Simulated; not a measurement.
# WN2: what changed settings do

The task: vary one input for WN2 at random, run each variation, and where one fails, undo its changes one group at a time.

Method: DFT PBE, scalar-relativistic, plane waves, PAW for the reference; the trials change it, as their inputs show.

3 further runs of the same task are left out: 2 that didn't finish, 1 set aside as unsound or not needed.

### 1 The structure to begin with

The structure is trigonal, space group R-3m (No. 166). Conventional cell: a = 2.890 Å, b = 2.890 Å, c = 16.400 Å, α = 90.00°, β = 90.00°, γ = 120.00°. W (site symmetry -3m) has 6 W at 2.89 Å and 8 N at 2.90 to 3.06 Å as nearest neighbours. N (site symmetry 3m) has 3 N at 1.70 Å as nearest neighbours.

Structure file:

```xyz
3
Lattice="1.4450 0.8343 5.4667 -1.4450 0.8343 5.4667 0.0000 -1.6685 5.4667" Properties=species:S:1:pos:R:3 pbc="T T T"
W     0.0000    0.0000    0.0000
N     0.0000    0.0000    2.9028
N     0.0000    0.0000   13.4972
```

The structure comes from the Crystallography Open Database; it is used as listed.

### 2 The reference input

Input file input.yaml:

```yaml
crystal:
  lattice:
    - [1.4449992602, 0.8342707119, 5.46667]
    - [-1.4449992602, 0.8342707119, 5.46667]
    - [0.0, -1.6685414237, 5.46667]
  atoms:
    - { symbol: W, position: [0.0, 0.0, 0.0] }
    - { symbol: "N", position: [0.177, 0.177, 0.177] }
    - { symbol: "N", position: [0.823, 0.823, 0.823] }
basis:
  ecutwfc: 420
kpoints:
  mp_grid: { grid: [6, 6, 6] }
hamiltonian:
  xc: pbe
scf:
  occupations: { method: gaussian, width: 0.1 }
output:
  forces: true
  stress: true
  eigenvalues: true
```

It was run beforehand and gave: -3714.7493 eV/atom at zero smearing, pressure -18.18 GPa, largest force 0.851 eV/Å, no gap on the mesh, in 7 SCF cycles and 2.9 s.

The inputs are trials, many of them unsound on purpose. Their numbers show the effect of the settings and aren't properties of the material. Energies are extrapolated to zero smearing. Many trials also carry a cap on SCF cycles, which stays when other changes are undone.

### 3 Trial 1

Edit input.yaml of step 2 so:

```diff
@@ -12,3 +12,3 @@
 kpoints:
-  mp_grid: { grid: [6, 6, 6] }
+  mp_grid: { grid: [5, 3, 5] }
 hamiltonian:
```

Started as:

```sh
> dft run input.yaml --threads 1 --pin off --max-ram 1331MiB --backend cpu --events-out ev --progress --plain --runs-dir out
```

Log (excerpt; [...] marks lines left out):

```text
Warning: crystal.symmetry: narrowed to the stabiliser of the k-point mesh — unitary ops 12 → 4; excluded 8 operations that carry a point of the 5×3×5 mesh (shift [0, 0, 0]) off the mesh (the run samples exactly the mesh kpoints.mp_grid names, as under crystal.symmetry.detect: false, and [...]
Warning: RAYON_NUM_THREADS=1 ignored (pool sized by the plan → 1); use --threads N
[...]
Pseudopotentials: kind: paw
Pseudopotential: W, paw, valence charge 14, recommended cutoff 420 eV (normal), W.paw
Pseudopotential: N, paw, valence charge 5, recommended cutoff 420 eV (normal), N.paw
Functional definition: PBE
[...]
Crystal: 3 atoms, lattice volume = 39.541 Å³
Basis set: ecut = 420 eV, 781 PW (Γ), FFT grids on a1−a3, a2−a3, a3, exchange–correlation on 40×40×80 points (8 copies of the dense FFT grid, shifted against one another)
Bands: 16, of which v1, the nominal top of the filled ones, is band 12 counted from 1 (11 counted from 0)
Symmetry: 4 space group operations
k-points: 24 of 75
[...]
SCF iter   1: F=—  HF=-11144.423219 eV  |F-HF|=—  |Δ(HF+E_count)|=         —  Δρ=1.06e-2  dr2=1.02e-1  ethr=1.77e-3  ⟨swp⟩=5.0  Hψ=1657  notcnv=0
[...]
SCF iter   6: F=-11144.416606 eV  HF=-11144.416606 eV  |F-HF|=1.73e-8  |Δ(HF+E_count)|=   3.99e-7  Δρ=1.84e-5  dr2=6.44e-8  ethr=4.17e-10  ⟨swp⟩=5.8  Hψ=1777  notcnv=0
[...]
SCF converged after 6 iterations
Free energy (F): -11144.416606 eV
[...]
E sigma→0 (E₀):  -11144.412597 eV
Entropy (-TS):   -0.008017 eV (-2.672 meV/atom)
Fermi energy:    11.819686 eV
[...]
--- Forces (eV/Å), atoms counted from 1 ---
  atom   1  W     -0.00000000     0.00000000    -0.00000000
  atom   2  N     -0.15749298     0.09092861     0.75690020
  atom   3  N      0.15749298    -0.09092861    -0.75690020
[...]
--- Stress (GPa, compression-positive) ---
      -20.818596      -2.026382       0.320457
       -2.026382     -23.158461      -0.185016
        0.320467      -0.185022     -15.840695
  P = ⅓ Tr σ = -19.9393 GPa (-199.393 kbar)
--- Band table (eV; the first three rows and the last of 24) ---
  k-point 0: bands = ["-62.6171", "-27.1147", "-26.2636", "-26.2291", "-8.4052", "3.6782", "5.4648", "6.5269", "6.5396", "7.3163", "10.8048", "11.5250", "11.5369", "13.7580", "14.0399", "14.0556"]
[...]
```

Run time: 2.6 s. Hardware: 1 thread of an x86-64 CPU, shared host; peak memory 0.3 GiB.

The run converges in 6 SCF iterations on 24 irreducible k-points: energy 54.9 meV per atom below the reference, pressure -19.94 GPa, largest force 0.778 eV/Å, no gap on the mesh. It warns that the mesh lowers the symmetry.

### 4 Trial 2

Edit input.yaml of step 2 so:

```diff
@@ -10,3 +10,3 @@
 basis:
-  ecutwfc: 420
+  ecutwfc: "17 Ha"
 kpoints:
```

Started as:

```sh
> dft run input.yaml --threads 1 --pin off --max-ram 1331MiB --backend cpu --events-out ev --progress --plain --runs-dir out
```

Log (excerpt; [...] marks lines left out):

```text
[...]
SCF converged after 7 iterations
Free energy (F): -11144.264395 eV
[...]
E sigma→0 (E₀):  -11144.256581 eV
Entropy (-TS):   -0.015627 eV (-5.209 meV/atom)
Fermi energy:    11.860185 eV
[...]
--- Forces (eV/Å), atoms counted from 1 ---
  atom   1  W      0.00000000     0.00000000     0.00000000
  atom   2  N      0.00000000     0.00000000     0.85053042
  atom   3  N      0.00000000    -0.00000000    -0.85053042
[...]
--- Stress (GPa, compression-positive) ---
      -19.979131       0.000000      -0.000000
       -0.000000     -19.979131       0.000000
        0.000000       0.000000     -14.609737
  P = ⅓ Tr σ = -18.1893 GPa (-181.893 kbar)
--- Band table (eV; the first three rows and the last of 32) ---
  k-point 0: bands = ["-62.6121", "-27.1040", "-26.2428", "-26.2428", "-8.4264", "3.6541", "5.4767", "6.5118", "6.5118", "7.3006", "10.8101", "11.5401", "11.5401", "13.7348", "14.0250", "14.0250"]
[...]
```

Wall time 3.4 s (1 thread of an x86-64 CPU, shared host); peak memory 0.33 GiB.

The run converges in 7 SCF iterations on 32 irreducible k-points: energy 2.89 meV per atom below the reference, pressure -18.19 GPa, largest force 0.851 eV/Å, no gap on the mesh.

### 5 Trial 3

Edit input.yaml of step 2 so:

```diff
@@ -10,5 +10,5 @@
 basis:
-  ecutwfc: 420
+  ecutwfc: 550
 kpoints:
-  mp_grid: { grid: [6, 6, 6] }
+  mp_grid: { grid: [3, 3, 3] }
 hamiltonian:
@@ -17,2 +17,3 @@
   occupations: { method: gaussian, width: 0.1 }
+  convergence: { dr2_threshold: "1e-11 eV" }
 output:
```

Started as:

```sh
> dft run input.yaml --threads 1 --pin off --max-ram 1331MiB --backend cpu --events-out ev --progress --plain --runs-dir out
```

Log (excerpt; [...] marks lines left out):

```text
[...]
SCF converged after 10 iterations
Free energy (F): -11144.374901 eV
[...]
E sigma→0 (E₀):  -11144.361323 eV
Entropy (-TS):   -0.027155 eV (-9.052 meV/atom)
Fermi energy:    11.638693 eV
[...]
--- Forces (eV/Å), atoms counted from 1 ---
  atom   1  W     -0.00000000     0.00000000    -0.00000000
  atom   2  N      0.00000000     0.00000000     0.37979805
  atom   3  N      0.00000000    -0.00000000    -0.37979805
[...]
--- Stress (GPa, compression-positive) ---
      -19.974676       0.000000      -0.000000
        0.000000     -19.974676      -0.000000
        0.000000      -0.000000     -21.553401
  P = ⅓ Tr σ = -20.5009 GPa (-205.009 kbar)
--- Band table (eV; the first three rows and the last of 6) ---
  k-point 0: bands = ["-62.5318", "-27.0620", "-26.1703", "-26.1703", "-8.4096", "3.5709", "5.4200", "6.5283", "6.5283", "7.3245", "10.8167", "11.5359", "11.5359", "13.6525", "14.0377", "14.0377"]
[...]
```

It took 2 s on 1 thread of an x86-64 CPU, shared host; peak memory 0.3 GiB.

The run converges in 10 SCF iterations on 6 irreducible k-points: energy 37.8 meV per atom below the reference, pressure -20.50 GPa, largest force 0.380 eV/Å, no gap on the mesh.

### 6 Trial 4

Edit input.yaml of step 2 so:

```diff
@@ -9,10 +9,16 @@
     - { symbol: "N", position: [0.823, 0.823, 0.823] }
+  symmetry: { detect: false }
+total_charge: 2
 basis:
-  ecutwfc: 420
+  ecutwfc: 180
 kpoints:
-  mp_grid: { grid: [6, 6, 6] }
+  mp_grid: { kspacing: 0.85 }
 hamiltonian:
-  xc: pbe
+  xc: lda
 scf:
-  occupations: { method: gaussian, width: 0.1 }
+  occupations: { method: gaussian, width: 0.0068 }
+  n_extra_bands: 20
+  mixing: { globalisation: backtrack }
+  eigensolver: { mixed_precision: false }
+  max_iter: 61
 output:
```

Started as:

```sh
> dft run input.yaml --threads 1 --pin off --max-ram 1331MiB --backend cpu --events-out ev --progress --plain --runs-dir out
```

Log (excerpt; [...] marks lines left out):

```text
Warning: basis.ecutwfc = 180 eV is below the records' recommended 420 eV, and the density's cutoff is lower with it unless basis.ecutrho_ratio is high enough to keep the records' density cutoff: compare with a run at a higher cutoff
Warning: RAYON_NUM_THREADS=1 ignored (pool sized by the plan → 1); use --threads N
[...]
scf.n_extra_bands = 20 over 11 filled bands (N_el = 22.0): the run solves 31 bands
[...]
Pseudopotentials: kind: paw
Pseudopotential: W, paw, valence charge 14, recommended cutoff 420 eV (normal), W.paw
Pseudopotential: N, paw, valence charge 5, recommended cutoff 420 eV (normal), N.paw
Functional definition: SPW92
[...]
Crystal: 3 atoms, lattice volume = 39.541 Å³
Basis set: ecut = 180 eV, 215 PW (Γ), FFT grids on a1−a3, a2−a3, a3
Bands: 31, of which v1, the nominal top of the filled ones, is band 11 counted from 1 (10 counted from 0)
Symmetry: 1 space group operations
k-points: 14 of 27 (time reversal used)
[...]
SCF iter   1: F=—  HF=-10878.784749 eV  |F-HF|=—  |Δ(HF+E_count)|=         —  Δρ=1.83e-1  dr2=3.13e1  ethr=3.10e-3  ⟨swp⟩=5.0  Hψ=1725  notcnv=0  defer=38
[...]
SCF iter  10: F=-10875.527523 eV  HF=-10875.527523 eV  |F-HF|=6.22e-8  |Δ(HF+E_count)|=   2.97e-7  Δρ=1.34e-5  dr2=8.61e-8  ethr=1.36e-10  ⟨swp⟩=7.6  Hψ=2261  notcnv=0
[...]
SCF converged after 10 iterations
Stability not checked: this state was not tested for a lower state beside it, because the mixer in use, unlike msr1, does not test its closes by its own steps (another_mixer; see scf.mixing.algorithm and scf.lower_state_search)
Free energy (F): -10875.527523 eV
[...]
E sigma→0 (E₀):  -10875.527238 eV
Entropy (-TS):   -0.000570 eV (-0.190 meV/atom)
Fermi energy:    10.577852 eV
[...]
--- Forces (eV/Å), atoms counted from 1 ---
  atom   1  W      0.00000000    -0.00000001    -0.00004374
  atom   2  N      0.00000079    -0.00000084     2.26448513
  atom   3  N     -0.00000079     0.00000083    -2.26465503
[...]
--- Stress (GPa, compression-positive) ---
       13.359787       0.000485       0.000005
        0.000485      13.360991      -0.000953
        0.000006      -0.000954     -27.991973
  P = ⅓ Tr σ = -0.4237 GPa (-4.237 kbar)
--- Band table (eV; the first three rows and the last of 14) ---
[...]
```

Run time: 2.9 s. Hardware: 1 thread of an x86-64 CPU, shared host; peak memory 0.28 GiB.

The run converges in 10 SCF iterations on 14 irreducible k-points: pressure -0.42 GPa (with the neutralising background of the charged cell), largest force 2.265 eV/Å, no gap on the mesh. It warns that the cutoff lies under the recommended one.

### 7 Trial 5

Edit input.yaml of step 2 so:

```diff
@@ -14,7 +14,10 @@
 hamiltonian:
-  xc: pbe
+  xc: blyp
 scf:
   occupations: { method: gaussian, width: 0.1 }
+  mixing: { algorithm: broyden, ndim: 1, preconditioner: local_kerker }
+  initial_density: { chi_scale: 0, normalization: atom }
+  max_iter: 92
 output:
-  forces: true
+  forces: false
   stress: true
```

Started as:

```sh
> dft run input.yaml --threads 1 --pin off --max-ram 1331MiB --backend cpu --events-out ev --progress --plain --runs-dir out
```

Log (excerpt; [...] marks lines left out):

```text
Warning: RAYON_NUM_THREADS=1 ignored (pool sized by the plan → 1); use --threads N
[...]
Pseudopotentials: kind: paw
Pseudopotential: W, paw, valence charge 14, recommended cutoff 420 eV (normal), W.paw
Pseudopotential: N, paw, valence charge 5, recommended cutoff 420 eV (normal), N.paw
Functional definition: BLYP
[...]
Crystal: 3 atoms, lattice volume = 39.541 Å³
Basis set: ecut = 420 eV, 781 PW (Γ), FFT grids on a1−a3, a2−a3, a3, exchange–correlation on 40×40×80 points (8 copies of the dense FFT grid, shifted against one another)
Bands: 16, of which v1, the nominal top of the filled ones, is band 12 counted from 1 (11 counted from 0)
Symmetry: 12 space group operations
Space group: R-3m (ITA 166), of the structure as read, at distance tolerance 3.4e-5 Å
k-points: 32 of 216
[...]
SCF converged after 18 iterations
Stability not checked: this state was not tested for a lower state beside it, because the mixer in use, unlike msr1, does not test its closes by its own steps (another_mixer; see scf.mixing.algorithm and scf.lower_state_search)
Free energy (F): -11171.441676 eV
[...]
E sigma→0 (E₀):  -11171.433594 eV
Entropy (-TS):   -0.016163 eV (-5.388 meV/atom)
Fermi energy:    12.278883 eV
[...]
--- Stress (GPa, compression-positive) ---
      -11.972102       0.000000      -0.000000
        0.000000     -11.972102       0.000000
        0.000000       0.000000      -8.798467
  P = ⅓ Tr σ = -10.9142 GPa (-109.142 kbar)
--- Band table (eV; the first three rows and the last of 32) ---
  k-point 0: bands = ["-62.2020", "-26.6883", "-25.8569", "-25.8569", "-7.8803", "4.1341", "5.9606", "6.9955", "6.9955", "7.7603", "11.2283", "11.8725", "11.8725", "14.0482", "14.4482", "14.4482"]
[...]
```

Run time: 5.6 s. Hardware: 1 thread of an x86-64 CPU, shared host; peak memory 0.3 GiB.

The run converges in 18 SCF iterations on 32 irreducible k-points: pressure -10.91 GPa, no gap on the mesh.

### 8 Trial 6

Edit input.yaml of step 2 so:

```diff
@@ -9,10 +9,12 @@
     - { symbol: "N", position: [0.823, 0.823, 0.823] }
-basis:
-  ecutwfc: 420
+basis: {}
 kpoints:
-  mp_grid: { grid: [6, 6, 6] }
+  mp_grid: { grid: [6, 6, 6], kspacing: 0.4 }
 hamiltonian:
-  xc: pbe
+  xc: blyp
 scf:
-  occupations: { method: gaussian, width: 0.1 }
+  occupations: { method: fixed }
+  mixing: { ndim: 2 }
+  initial_density: { chi_scale: 0, normalization: atom }
+  max_iter: 86
 output:
```

Started as:

```sh
> dft run input.yaml --threads 1 --pin off --max-ram 1331MiB --backend cpu --events-out ev --progress --plain --runs-dir out
```

Log:

```text
Error: invalid value for `kpoints.mp_grid.kspacing`: mutually exclusive with `grid` — set one or the other
```

Run time: 0.45 s. Hardware: 1 thread, shared host; peak memory 0.09 GiB.

The program refuses the input.

### 9 Trial 6, with the k-points set back

Edit input.yaml of step 8 so:

```diff
@@ -11,3 +11,3 @@
 kpoints:
-  mp_grid: { grid: [6, 6, 6], kspacing: 0.4 }
+  mp_grid: { grid: [6, 6, 6] }
 hamiltonian:
```

Started as:

```sh
> dft run input.yaml --threads 1 --pin off --max-ram 1331MiB --backend cpu --events-out ev --progress --plain --runs-dir out
```

Log (excerpt; [...] marks lines left out):

```text
Warning: RAYON_NUM_THREADS=1 ignored (pool sized by the plan → 1); use --threads N
[...]
Pseudopotentials: kind: paw
Pseudopotential: W, paw, valence charge 14, recommended cutoff 420 eV (normal), W.paw
Pseudopotential: N, paw, valence charge 5, recommended cutoff 420 eV (normal), N.paw
Functional definition: BLYP
[...]
Crystal: 3 atoms, lattice volume = 39.541 Å³
Basis set: ecut = 420 eV, 781 PW (Γ), FFT grids on a1−a3, a2−a3, a3, exchange–correlation on 40×40×80 points (8 copies of the dense FFT grid, shifted against one another)
Bands: 16, of which v1, the nominal top of the filled ones, is band 12 counted from 1 (11 counted from 0)
Symmetry: 12 space group operations
Space group: R-3m (ITA 166), of the structure as read, at distance tolerance 3.4e-5 Å
k-points: 32 of 216
[...]
SCF iter   1: F=—  HF=-11172.009834 eV  |F-HF|=—  |Δ(HF+E_count)|=         —  Δρ=8.56e-2  dr2=2.68e0  ethr=3.10e-3  ⟨swp⟩=4.0  Hψ=2323  notcnv=0  defer=44
[...]
SCF iter  26: F=-11171.313430 eV  HF=-11171.313430 eV  |F-HF|=1.58e-8  |Δ(HF+E_count)|=   7.33e-6  Δρ=1.39e-5  dr2=3.61e-8  ethr=4.17e-10  ⟨swp⟩=4.6  Hψ=2620  notcnv=0
WARN: a fill by count may have filled part of one level: at k-index 13 the highest filled band, 11.975808 eV, and the lowest empty band, 11.975808 eV, stand 3.553e-15 eV apart, within the solve's uncertainty, 3.162e-4 eV. If they are one level, whatever splits it, however little, can move [...]
SCF converged after 26 iterations
Free energy (F): -11171.313430 eV
[...]
E sigma→0 (E₀):  -11171.313430 eV
Fermi energy:    12.432794 eV
[...]
--- Forces (eV/Å), atoms counted from 1 ---
  atom   1  W     -0.00000000     0.00000000     0.00000000
  atom   2  N      0.00000000     0.00000000     0.83833053
  atom   3  N      0.00000000    -0.00000000    -0.83833053
[...]
--- Stress (GPa, compression-positive) ---
       -8.149760       0.000000       0.000000
        0.000000      -8.149760      -0.000000
        0.000000      -0.000000     -13.307423
  P = ⅓ Tr σ = -9.8690 GPa (-98.690 kbar)
--- Band table (eV; the first three rows and the last of 32) ---
  k-point 0: bands = ["-62.1658", "-26.7112", "-25.7870", "-25.7870", "-7.9335", "4.0489", "6.0631", "6.9440", "6.9440", "7.7183", "11.2068", "11.9851", "11.9851", "13.9718", "14.3947", "14.3947"]
[...]
```

Run time: 6.7 s. Hardware: 1 thread of an x86-64 CPU, shared host; peak memory 0.3 GiB.

The run converges in 26 SCF iterations on 32 irreducible k-points: pressure -9.87 GPa, largest force 0.838 eV/Å, no gap on the mesh. It warns that bands overlap at the filling. Forces of this functional on these PAW sets can be off by 10 %.

### 10 Trial 7

Input file input.yaml:

```yaml
crystal:
  lattice:
    - [1.4449992602, 0.8342707119, 5.46667]
    - [-1.4449992602, 0.8342707119, 5.46667]
    - [0.0, -1.6685414237, 5.46667]
  atoms:
    - { symbol: W, position: [0.0, 0.0, 0.0], spin: 8.0 }
    - { symbol: "N", position: [0.177, 0.177, 0.177] }
    - { symbol: "N", position: [0.823, 0.823, 0.823] }
total_charge: 0.25
basis:
  ecutwfc: 30
  ecutrho_ratio: 10
kpoints:
  mp_grid: { grid: [4, 6, 3], shift: [0.85, 0.85, 0.05] }
hamiltonian:
  xc: pbe
  dispersion: d4
scf:
  occupations: { method: gaussian, width: 0.1 }
  lower_state_search: "off"
  max_iter: 76
output:
  forces: true
  stress: true
  eigenvalues: true
  populations: true
magnetization:
  spin_polarized: true
```

Started as:

```sh
> dft run input.yaml --threads 1 --pin off --max-ram 1331MiB --backend cpu --events-out ev --progress --plain --runs-dir out
```

Log:

```text
Error: inconsistent input (basis.ecutwfc, kpoints): the smallest per-k basis, n_pw = 12 plane waves (k-point 35, counted from 0 among those solved), caps n_bands there and cannot host the net starting moment |Σ_I m_I| = 8.0000 μB: with N_el = 23.75 the majority spin channel must hold (N_el + |M|)/2 = 15.8750 electrons at no more than one per band — at least 16 bands (12 bands cap the reachable moment at 2·n_bands − N_el = 0.2500 μB); raise basis.ecutwfc until the smallest per-k basis, which caps the automatic band count, holds at least 16 plane waves
```

Wall time 0.2 s (1 thread, shared host); peak memory 0.08 GiB.

The program refuses the input.

The trial was not followed further.

### 11 Summary of the trials

| trial | keys drawn | first outcome | set back | last run, energy against the reference (per atom) | its CPU time |
| --- | --- | --- | --- | --- | --- |
| 1 | the k-points | converged | none | -54.9 meV | 2.3 s |
| 2 | the wavefunction cutoff | converged | none | -2.89 meV | 3 s |
| 3 | the wavefunction cutoff, the SCF limits, the k-points | converged | none | -37.8 meV | 1.7 s |
| 4 | the band count, the charge, the wavefunction cutoff, the k-points, the mixing, the occupations, the solver, the symmetry keys, the functional | converged | none | n/a | 2.3 s |
| 5 | the mixing, the outputs asked, the functional | converged | none | n/a | 5 s |
| 6 | the wavefunction cutoff, the k-points, the mixing, the occupations, the functional | refused | the k-points | n/a | 6.1 s |
| 7 | the charge, the dispersion correction, the wavefunction cutoff, the k-points, the density cutoff, the spin settings | refused | none | n/a | 0.16 s |

Of the 7 drawn inputs in this table 5 converged at once. Energies (at zero smearing) are compared only where functional, U, dispersion, potentials, charge, fields and number of atoms are the reference's. The inputs are trials, many of them unsound on purpose. Their numbers show the effect of the settings and aren't properties of the material.
